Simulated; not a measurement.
Input and command of a calculation (plane waves; scalar-relativistic PAW potentials unless the input names others):

```yaml
crystal:
  lattice:
    - [2.68580898, 1.5506525376, 4.75937838]
    - [-2.68580898, 1.5506525376, 4.75937838]
    - [0.0, -3.1013050752, 4.75937838]
  atoms:
    - { symbol: Zn, position: [0.3716113427, 0.3716113427, 0.3716113427] }
    - { symbol: Zn, position: [0.6283886573, 0.6283886573, 0.6283886573] }
    - { symbol: Sn, position: [0.1524929072, 0.1524929072, 0.1524929072] }
    - { symbol: Sn, position: [0.8475070928, 0.8475070928, 0.8475070928] }
    - { symbol: O, position: [0.0515370735, 0.443134783, 0.7614195248] }
    - { symbol: O, position: [0.7614195248, 0.0515370735, 0.443134783] }
    - { symbol: O, position: [0.443134783, 0.7614195248, 0.0515370735] }
    - { symbol: O, position: [0.9484629265, 0.556865217, 0.2385804752] }
    - { symbol: O, position: [0.556865217, 0.2385804752, 0.9484629265] }
    - { symbol: O, position: [0.2385804752, 0.9484629265, 0.556865217] }
basis:
  ecutwfc: 420
kpoints:
  mp_grid: { grid: [6, 6, 6] }
hamiltonian:
  xc: pbe
scf:
  occupations: { method: gaussian, width: 0.05 }
  max_iter: 1
output:
  forces: true
  eigenvalues: true
  stress: true
```

```bash
dft run input.yaml --threads 2 --pin off --max-ram 5120MiB --backend cpu --events-out ev --progress --plain --runs-dir out
```

Abridged log:
```
Basis set: ecut = 420 eV, 2301 PW (Γ), exchange–correlation on 80×80×80 points (8 copies of the dense FFT grid, shifted against one another)
Bands: 54, of which v1, the nominal top of the filled ones, is band 44 counted from 1 (43 counted from 0)
Symmetry: 6 space group operations
k-points: 40 of 216
SCF iter   1: F=—  HF=-22091.078699 eV  |F-HF|=—  |Δ(HF+E_count)|=         —  Δρ=1.53e-3  dr2=1.71e-3  ethr=1.77e-3  ⟨swp⟩=6.2  Hψ=20961  notcnv=0
```

Q: Find the fault.

A: The fault is too few SCF iterations (scf.max_iter: not typed → 1, the first being the value of the sound run). Setting it back cures it. The log, from which this was withheld above, says: «Error: did not converge after 1 iterations: dr2 = 1.71e-3 (threshold 1.00e-7), under the density mixer `msr1`, which `scf.mixing.algorithm: auto` chose by the deck's other keys (type `scf.mixing.algorithm: msr1` to keep it); raise `scf.max_iter`, which need not help a stalled SCF, or adjust the mixing (`scf.mixing`) or, under a smearing, its width (`scf.occupations.width` …» The run stopped without converging. A reference run from the same start on usual settings converged with pressure 0.71 GPa, largest force 0.170 eV/Å, gap on the mesh 1.42 eV.

The run took 3.7 s on 2 threads of Intel(R) Xeon(R) Processor @ 2.70GHz, on a shared host, peak memory 0.52 GiB.